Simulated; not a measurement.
# Sr2MnO4 (I4/mmm): one cell under locks on the spin (series 3)

Aim: hold or release the moments of Sr2MnO4 (I4/mmm) in several ways at one fixed cell, and compare the energies. Cell and atoms stay fixed.

Method: DFT PBEsol+U (U_eff = 6 eV on Mn d, around-mean-field double counting), plane waves, PAW.

**1. The starting structure**

The structure is tetragonal, space group I4/mmm (No. 139). The conventional cell has a = 3.787 Å, b = 3.787 Å, c = 12.496 Å, α = 90.00°, β = 90.00°, γ = 90.00°. Around Sr (site symmetry 4mm) lie 9 O at 2.49 to 2.68 Å. Around Mn (site symmetry 4/mmm) lie 6 O at 1.89 to 1.96 Å. O (site symmetry mmm) has 2 Mn at 1.89 Å and 4 Sr at 2.61 Å as nearest neighbours. O (site symmetry 4mm) is surrounded by 1 Mn at 1.96 Å and 5 Sr at 2.49 to 2.68 Å.

Coordinates:

```
CELL_PARAMETERS angstrom
-1.89350 1.89350 6.24800
1.89350 -1.89350 6.24800
1.89350 1.89350 -6.24800
ATOMIC_POSITIONS crystal
Sr 0.35600 0.35600 0.00000
Sr 0.64400 0.64400 0.00000
Mn 0.00000 0.00000 0.00000
O 0.50000 0.00000 0.50000
O 0.00000 0.50000 0.50000
O 0.15700 0.15700 0.00000
O 0.84300 0.84300 0.00000
```

The runs: total moment locked at zero, no site moments, 0.00 μB per cell; total moment held at first, then free, 1.50 μB per cell; site moments held (series factor 0.3; the input gives the size).

An earlier series on this cell reached its lowest free state from «ferromagnetic start, free, natural orbitals of the symmetric run filled by rank», perhaps among other starts.

**2. Total moment locked at zero, no site moments, 0.00 μB per cell**

input.yaml

```yaml
crystal:
  lattice:
    - [-1.89350019, 1.89350019, 6.24800062]
    - [1.89350019, -1.89350019, 6.24800062]
    - [1.89350019, 1.89350019, -6.24800062]
  atoms:
    - { symbol: Sr, position: [0.356, 0.356, 0.0] }
    - { symbol: Sr, position: [0.644, 0.644, 0.0] }
    - { symbol: Mn, position: [0.0, 0.0, 0.0] }
    - { symbol: O, position: [0.5, 0.0, 0.5] }
    - { symbol: O, position: [0.0, 0.5, 0.5] }
    - { symbol: O, position: [0.157, 0.157, 0.0] }
    - { symbol: O, position: [0.843, 0.843, 0.0] }
basis:
  ecutwfc: 420
  ecutrho_ratio: 4
kpoints:
  mp_grid: { grid: [7, 7, 7] }
hamiltonian:
  xc: pbesol
  hubbard: { sites: [{ site: 2, l: d, u_eff: 6.0 }], double_counting: amf }
scf:
  occupations: { method: gaussian, width: 0.05 }
  lower_state_search: "off"
  max_iter: 150
output:
  forces: true
  stress: true
  eigenvalues: true
  populations: true
  hubbard: { sites: [{ site: 2, l: d }] }
magnetization:
  spin_polarized: true
  initial_magnetization: 0.0
  spin_locking: { lock_magnetization: hard }
```

The lock stays on to the end, so the result is a constrained state.

The run is started by

```
$ dft run input.yaml --threads 4 --pin off --max-ram 6144MiB --backend cpu --events-out ev --progress --plain --runs-dir out
```

The program printed, shortened:

```text
Warning: output.stress: scf.convergence.dr2_threshold = 1e-7 eV (the SCF's general default) is looser than the 7e-10 eV advised for a printed stress (1e-10 eV for each atom of the cell: 7). What an SCF threshold leaves in a stress goes as its square root, and in the free energy as the [...]
Warning: RAYON_NUM_THREADS=4 ignored (pool sized by the plan → 4); use --threads N
[...]
Sr: projections on atomic orbitals take those of the free atom [Ar 3d10] 4s2 4p6 5s2, of charge +0.00 (hamiltonian.pseudopotentials.projection_atoms); the dataset's partial waves leave at most 2.8e-6 of an orbital's norm unspanned inside its sphere
Mn: projections on atomic orbitals take those of the free atom [Ne] 3s2 3p6 3d5 4s2, of charge +0.00 (hamiltonian.pseudopotentials.projection_atoms); the dataset's partial waves leave at most 9.0e-7 of an orbital's norm unspanned inside its sphere
O: projections on atomic orbitals take those of the free atom [He] 2s2 2p4, of charge +0.00 (hamiltonian.pseudopotentials.projection_atoms); the dataset's partial waves leave at most 1.9e-8 of an orbital's norm unspanned inside its sphere
[...]
Pseudopotentials: kind: paw
Pseudopotential: Sr, paw, valence charge 10, recommended cutoff 420 eV (normal), Sr.paw
Pseudopotential: Mn, paw, valence charge 15, recommended cutoff 420 eV (normal), Mn.paw
Pseudopotential: O, paw, valence charge 6, recommended cutoff 420 eV (normal), O.paw
Functional definition: PBEsol
[...]
Crystal: 7 atoms, lattice volume = 89.605 Å³
[...]
DFT+U double counting: amf (around mean field; hamiltonian.hubbard.double_counting)
--- Forces (eV/Å), atoms counted from 1 ---
  atom   1  Sr    -0.00000000    -0.00000000    -0.28018789
  atom   2  Sr     0.00000000    -0.00000000     0.28018789
  atom   3  Mn    -0.00000000     0.00000000    -0.00000000
  atom   4  O      0.00000000     0.00000000    -0.00000000
  atom   5  O     -0.00000000     0.00000000     0.00000000
  atom   6  O     -0.00000000     0.00000000     0.53484796
  atom   7  O      0.00000000    -0.00000000    -0.53484796
[...]
--- Stress (GPa, compression-positive) ---
       -5.515934       0.000000       0.000000
        0.000000      -5.515934       0.000000
        0.000000       0.000000       2.870331
  P = ⅓ Tr σ = -2.7205 GPa (-27.205 kbar)
--- Band table (eV; the first three rows and the last of 80) ---
[...]
Occupation matrices written to <dir>
--- Löwdin populations: 7 sites ---
  site symbol       q [e]    m [muB]
     0     Sr      8.3101     0.0000
     1     Sr      8.3101     0.0000
     2     Mn     13.8275     0.0000
     3      O      6.8669     0.0000
     4      O      6.8669     0.0000
     5      O      7.0759     0.0000
     6      O      7.0759     0.0000
  spilling = 0.011297 (of n_electrons = 59.000000)
--- Occupation matrices: 1 shell (run DFT+U table (all-electron-ortho-atomic); ε = 3.20e-3) ---
  Mn2 d_3D: site group D4h (4/mmm)
  Mn2 d_3D up     Tr n = 2.6229  λ = 0.186 0.312 0.334 0.896 0.896  [xy 1.00 (T2g 1.00) B2g(1.00) | z2 1.00 (Eg 1.00) A1g(1.00) | x2-y2 1.00 (Eg 1.00) B1g(1.00) | 2× xz 0.50 (T2g 1.00) Eg(1.00)]
  Mn2 d_3D dn     Tr n = 2.6229  λ = 0.186 0.312 0.334 0.896 0.896  [xy 1.00 (T2g 1.00) B2g(1.00) | z2 1.00 (Eg 1.00) A1g(1.00) | x2-y2 1.00 (Eg 1.00) B1g(1.00) | 2× xz 0.50 (T2g 1.00) Eg(1.00)]
  Tr n, λ and their labels are of the run-group-symmetrised matrices; stabiliser: 32 of 32 elements of G0×{1,Θ} (closed), max defect 1.4e-15 at τ = 6.8e-4
```

Wall time 4 s (4 threads of Arm Neoverse V2, shared host); peak memory 0.6 GiB.

It ends with no gap, pressure -2.7 GPa, no moment over 0.05 μB in any sphere, largest force component 0.53 eV/Å, 16 symmetry operations imposed.

How the shells are filled (orbitals counted by the eigenvalues of the occupation matrices):

```
         shell  channel  electrons  over 0.8  0.2 to 0.8  under 0.2
Mn 3d (atom 3)       up       2.62         2           2          1
Mn 3d (atom 3)     down       2.62         2           2          1
```

**3. Total moment held at first, then free, 1.50 μB per cell**

input.yaml: that of step 2 with these lines changed.

```diff
@@ -8,3 +8,3 @@
     - { symbol: Sr, position: [0.644, 0.644, 0.0] }
-    - { symbol: Mn, position: [0.0, 0.0, 0.0] }
+    - { symbol: Mn, position: [0.0, 0.0, 0.0], spin: 1.5 }
     - { symbol: O, position: [0.5, 0.0, 0.5] }
@@ -33,3 +33,3 @@
   spin_polarized: true
-  initial_magnetization: 0.0
-  spin_locking: { lock_magnetization: hard }
+  initial_magnetization: 1.5
+  spin_locking: { lock_magnetization: soft, n_iters: 6 }
```

The lock is temporary (n_iters 6) and is released on the way.

The run is started by

```
$ dft run input.yaml --threads 4 --pin off --max-ram 6144MiB --backend cpu --events-out ev --progress --plain --runs-dir out
```

The program printed, shortened:

```text
Warning: output.stress: scf.convergence.dr2_threshold = 1e-7 eV (the SCF's general default) is looser than the 7e-10 eV advised for a printed stress (1e-10 eV for each atom of the cell: 7). What an SCF threshold leaves in a stress goes as its square root, and in the free energy as the [...]
Warning: RAYON_NUM_THREADS=4 ignored (pool sized by the plan → 4); use --threads N
[...]
Sr: projections on atomic orbitals take those of the free atom [Ar 3d10] 4s2 4p6 5s2, of charge +0.00 (hamiltonian.pseudopotentials.projection_atoms); the dataset's partial waves leave at most 2.8e-6 of an orbital's norm unspanned inside its sphere
Mn: projections on atomic orbitals take those of the free atom [Ne] 3s2 3p6 3d5 4s2, of charge +0.00 (hamiltonian.pseudopotentials.projection_atoms); the dataset's partial waves leave at most 9.0e-7 of an orbital's norm unspanned inside its sphere
[...]
        0.000000      -1.505987      -0.000000
        0.000000       0.000000      -4.371596
  P = ⅓ Tr σ = -2.4612 GPa (-24.612 kbar)
--- Band table (eV; the first three rows and the last of 80) ---
[...]
Occupation matrices written to <dir>
--- Löwdin populations: 7 sites ---
  site symbol       q [e]    m [muB]
     0     Sr      8.3071     0.0051
     1     Sr      8.3071     0.0051
     2     Mn     13.6611     0.6357
     3      O      6.9397     0.0377
     4      O      6.9397     0.0377
     5      O      7.0836     0.1367
     6      O      7.0836     0.1367
  spilling = 0.011493 (of n_electrons = 59.000000)
--- Occupation matrices: 1 shell (run DFT+U table (all-electron-ortho-atomic); ε = 3.78e-3) ---
  Mn2 d_3D: site group D4h (4/mmm)
  Mn2 d_3D up     Tr n = 2.8584  λ = 0.150 0.345 0.372 0.996 0.996  [xy 1.00 (T2g 1.00) B2g(1.00) | x2-y2 1.00 (Eg 1.00) B1g(1.00) | z2 1.00 (Eg 1.00) A1g(1.00) | 2× xz 0.50 (T2g 1.00) Eg(1.00)]
  Mn2 d_3D dn     Tr n = 2.2152  λ = 0.187 0.187 0.370 0.475 0.997  [2× xz 0.50 (T2g 1.00) Eg(1.00) | x2-y2 1.00 (Eg 1.00) B1g(1.00) | z2 1.00 (Eg 1.00) A1g(1.00) | xy 1.00 (T2g 1.00) B2g(1.00)]
  Tr n, λ and their labels are of the run-group-symmetrised matrices; stabiliser: 16 of 32 elements of G0×{1,Θ} (closed), max defect 1.5e-15 at τ = 8.0e-4
```

It took 8.3 s on 4 threads of Arm Neoverse V2, shared host; peak memory 0.62 GiB.

End state: a gap on the mesh of 0.95 eV, pressure -2.5 GPa, moments in spheres Mn 0.59; O 0.10 μB, largest force component 0.41 eV/Å, 16 symmetry operations imposed.

The shells' filling, with natural orbitals sorted by occupation:

```
         shell  channel  electrons  over 0.8  0.2 to 0.8  under 0.2
Mn 3d (atom 3)       up       2.86         2           2          1
Mn 3d (atom 3)     down       2.22         1           2          2
```

**4. Site moments held (series factor 0.3; the input gives the size)**

input.yaml: that of step 3 with these lines changed.

```diff
@@ -8,3 +8,3 @@
     - { symbol: Sr, position: [0.644, 0.644, 0.0] }
-    - { symbol: Mn, position: [0.0, 0.0, 0.0], spin: 1.5 }
+    - { symbol: Mn, position: [0.0, 0.0, 0.0], spin: 0.56 }
     - { symbol: O, position: [0.5, 0.0, 0.5] }
@@ -33,3 +33,2 @@
   spin_polarized: true
-  initial_magnetization: 1.5
-  spin_locking: { lock_magnetization: soft, n_iters: 6 }
+  spin_locking: { lock_spins: true }
```

The lock stays on to the end, so the result is a constrained state.

The run is started by

```
$ dft run input.yaml --threads 4 --pin off --max-ram 6144MiB --backend cpu --events-out ev --progress --plain --runs-dir out
```

The program printed, shortened:

```text
Warning: output.stress: scf.convergence.dr2_threshold = 1e-7 eV (the SCF's general default) is looser than the 7e-10 eV advised for a printed stress (1e-10 eV for each atom of the cell: 7). What an SCF threshold leaves in a stress goes as its square root, and in the free energy as the [...]
Warning: output.stress: the lock of the moments that magnetization.spin_locking holds to the close lets an SCF meet its threshold on dr2 anywhere within the lock's freeze window, and the stress can move with the moments there: no threshold on dr2 bounds that. The window is the square root [...]
Warning: RAYON_NUM_THREADS=4 ignored (pool sized by the plan → 4); use --threads N
[...]
Sr: projections on atomic orbitals take those of the free atom [Ar 3d10] 4s2 4p6 5s2, of charge +0.00 (hamiltonian.pseudopotentials.projection_atoms); the dataset's partial waves leave at most 2.8e-6 of an orbital's norm unspanned inside its sphere
Mn: projections on atomic orbitals take those of the free atom [Ne] 3s2 3p6 3d5 4s2, of charge +0.00 (hamiltonian.pseudopotentials.projection_atoms); the dataset's partial waves leave at most 9.0e-7 of an orbital's norm unspanned inside its sphere
[...]
  atom   7  O      0.00000000     0.00000000     0.40171517
[...]
--- Stress (GPa, compression-positive) ---
       -1.485644       0.000000       0.000000
        0.000000      -1.485644       0.000000
       -0.000000       0.000000      -4.344247
  P = ⅓ Tr σ = -2.4385 GPa (-24.385 kbar)
--- Band table (eV; the first three rows and the last of 80) ---
[...]
Occupation matrices written to <dir>
--- Löwdin populations: 7 sites ---
  site symbol       q [e]    m [muB]
     0     Sr      8.3070     0.0051
     1     Sr      8.3070     0.0051
     2     Mn     13.6624     0.6097
     3      O      6.9398     0.0449
     4      O      6.9398     0.0449
     5      O      7.0830     0.1427
     6      O      7.0830     0.1427
  spilling = 0.011490 (of n_electrons = 59.000000)
--- Occupation matrices: 1 shell (run DFT+U table (all-electron-ortho-atomic); ε = 2.03e-3) ---
  Mn2 d_3D: site group D4h (4/mmm)
  Mn2 d_3D up     Tr n = 2.8464  λ = 0.148 0.341 0.366 0.996 0.996  [xy 1.00 (T2g 1.00) B2g(1.00) | x2-y2 1.00 (Eg 1.00) B1g(1.00) | z2 1.00 (Eg 1.00) A1g(1.00) | 2× xz 0.50 (T2g 1.00) Eg(1.00)]
  Mn2 d_3D dn     Tr n = 2.2287  λ = 0.189 0.189 0.374 0.480 0.997  [2× xz 0.50 (T2g 1.00) Eg(1.00) | x2-y2 1.00 (Eg 1.00) B1g(1.00) | z2 1.00 (Eg 1.00) A1g(1.00) | xy 1.00 (T2g 1.00) B2g(1.00)]
  Tr n, λ and their labels are of the run-group-symmetrised matrices; stabiliser: 16 of 32 elements of G0×{1,Θ} (closed), max defect 1.5e-15 at τ = 4.3e-4
```

It took 11 s on 4 threads of Arm Neoverse V2, shared host; peak memory 0.61 GiB.

It ends with a gap on the mesh of 0.89 eV, pressure -2.4 GPa, moments in spheres Mn 0.57; O 0.11 μB, largest force component 0.40 eV/Å, 16 symmetry operations imposed.

How the shells are filled (orbitals counted by the eigenvalues of the occupation matrices):

```
         shell  channel  electrons  over 0.8  0.2 to 0.8  under 0.2
Mn 3d (atom 3)       up       2.85         2           2          1
Mn 3d (atom 3)     down       2.23         1           2          2
```

**5. The states in order of energy**

Energies count from the lowest free state and have the smearing extrapolated to zero; for held moments they are taken at the target, with the constraint's term.

| start | energy (meV/atom) | gap (eV) | pressure (GPa) | largest moment (μB) | SCF cycles | time |
| --- | --- | --- | --- | --- | --- | --- |
| total moment held at first, then free, 1.50 μB per cell | 0.0 | 0.95 | -2.5 | 0.59 | 20 | 8.3 s |
| site moments held (series factor 0.3; the input gives the size) [held] | 0.1 | 0.89 | -2.4 | 0.57 | 28 | 11 s |
| ferromagnetic start, free, natural orbitals of the symmetric run filled by rank (earlier series) | 75.8 | 0.51 | -2.4 | 1.86 | 25 | 15 s |
| total moment locked at zero, no site moments, 0.00 μB per cell [held] | 282.0 | metal | -2.7 | 0.00 | 16 | 4 s |

The 2 free runs end at 2 energies more than 1 meV/atom apart (states closer than that can still differ), spread over 76 meV/atom; the lowest came from «total moment held at first, then free, 1.50 μB per cell». Their gaps on the mesh range from 0.51 to 0.95 eV, so the gap depends on the state reached. Only the magnetic starts listed were tried; the real order may differ or need a larger cell, so the ranking holds for this cell alone. The lock of «site moments held (series factor 0.3; the input gives the size)» costs nothing: that run ends at the energy of the lowest free state. Around-mean-field double counting penalises high spin, so low-spin or metallic winners can come from that choice. The lowest state found need not be the ground state, and the geometry wasn't relaxed for any of them.
